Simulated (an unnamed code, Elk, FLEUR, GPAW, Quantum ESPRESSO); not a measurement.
## Fitting the PBEsol energy curve of TiC

```
Ti C
1.0
     0.00000    2.16572    2.16572
     2.16572    0.00000    2.16572
     2.16572    2.16572    0.00000
Ti C
1 1
Direct
  0.00000 0.00000 0.00000
  0.50000 0.50000 0.50000
```

The cell is a database's computed one, not the measured one.

The cell was scaled at fixed shape and fractions and run with Elk, all-electron APW+lo, large basis; PBEsol, k mesh 11 × 11 × 11 on the cell of 2 atoms, fermi-dirac occupations of 0.05 eV, no spin polarisation, no spin-orbit coupling. Energies are those that the program minimises, any entropy of the smearing included. For a metal such a mesh isn't converged to the digits shown.

```tsv
V (Å³/atom)	energy over the lowest row (meV/atom)
9.5485	10.35
9.7516	?
9.9548	0.00
10.1580	5.35
10.3611	16.81
10.5643	33.78
10.7674	55.71
```

**Question.** Fit the third-order Birch-Murnaghan form, give V0, B0 and B′, and predict the energy left open.

**Answer.** With y = (V0/V)^(2/3), E = E0 + (9 V0 B0/16) [(y - 1)³ B′ + (y - 1)² (6 - 4y)]. Least squares through the rows shown give V0 = 9.8932 Å³/atom, E0 = -0.32 meV, B0 = 268.1 GPa (1 eV/Å³ = 160.218 GPa) and B′ = 4.05, with a largest miss of 0.00 meV. At V = 9.7516 the form with these constants gives 1.42 meV; the run gave 1.42 meV an atom. Other set-ups at this level, from all their volumes (Å³/atom, GPa): FLEUR, all-electron, FLAPW: V0 9.891, B0 267.9; GPAW, PAW data sets generated for this functional: V0 9.950, B0 267.7; the unnamed code, all-electron LAPW, scalar-relativistic: V0 9.892, B0 267.9; Quantum ESPRESSO, PseudoDojo 0.4.1 SR PBEsol standard: V0 9.903, B0 267.9. Measured volume: 10.13 Å³/atom (a printed reference work), so the fit lies -2.3 % from it. The runs are for a static lattice.

Wall times with 2 atoms in the input, where recorded: PBEsol equation of state in the unnamed code, 63 s on one thread. Each time covers all that its run computed. The hosts were shared, so the times are rough. The unnamed code was a development build. Quantum ESPRESSO was version 7.5.
